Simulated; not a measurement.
CaC2 (C2/m) from a database of computed structures, relaxed with r2SCAN, was run under altered settings. All numbers are computed, without spin polarisation but where a row says otherwise.

```
Ca C
1.0
     3.58341   -1.91263   -0.00010
     3.58341    1.91263   -0.00010
    -2.16716    0.00000    7.07220
Ca C
2 4
Direct
  0.79691 0.79691 0.75341
  0.20309 0.20309 0.24659
  0.07926 0.07926 0.56412
  0.92074 0.92074 0.43588
  0.45191 0.45191 0.05817
  0.54809 0.54809 0.94183
```

The base run's other keys:
```yaml
kpoints:
  mp_grid: { grid: [4, 4, 2] }
hamiltonian:
  xc: hse06
scf:
  occupations: { method: fixed }
  n_extra_bands: 5
```

It takes 14 iterations with 1897 plane waves at 420 eV and 14 k points, and leaves a mean stress of -0.13 GPa. The gap over this mesh is 3.594 eV. It ran on 4 threads of Intel(R) Xeon(R) Platinum 8488C (Sapphire Rapids), with other jobs on the host.

Outcomes, with energy and stress as changes against the base:
```tsv
setting	outcome	ΔF (meV/atom)	Δ mean stress (GPa)	gap on the mesh (eV)	iterations	wall time
PBE hybrid, exx coeff 0.3, unscreened	converged	–	-0.4	4.680	18	21 s
basis.ecutwfc: 300	converged, warned	+90	+0.2	3.598	15	11 s
```
A dash marks a value that wasn't obtained or can't be compared. Stress is positive in compression. The base took 18 s. The base's mesh is coarse for a hybrid, so its own values aren't converged.

- PBE hybrid, exx coeff 0.3, unscreened. That is 30 % exact exchange, at all ranges, against HSE06's 25 % screened at 0.208 1/Å. The mean stress moves by -0.4 GPa and the gap on the mesh by +1.086 eV (to 4.680). Totals of different functionals aren't comparable.
- basis.ecutwfc: 300. 1149 plane waves in place of 1897. The free energy moves by +90 meV an atom, the mean stress by +0.2 GPa and the gap on the mesh by +0.005 eV (to 3.598). The basis is too small: these are errors of the cutoff. Warned: cutoff below recommended.

The program warns that its thresholds are loose for a hybrid's stress.

The meshes of the hybrids are coarse, so their gaps aren't converged to the digits shown.
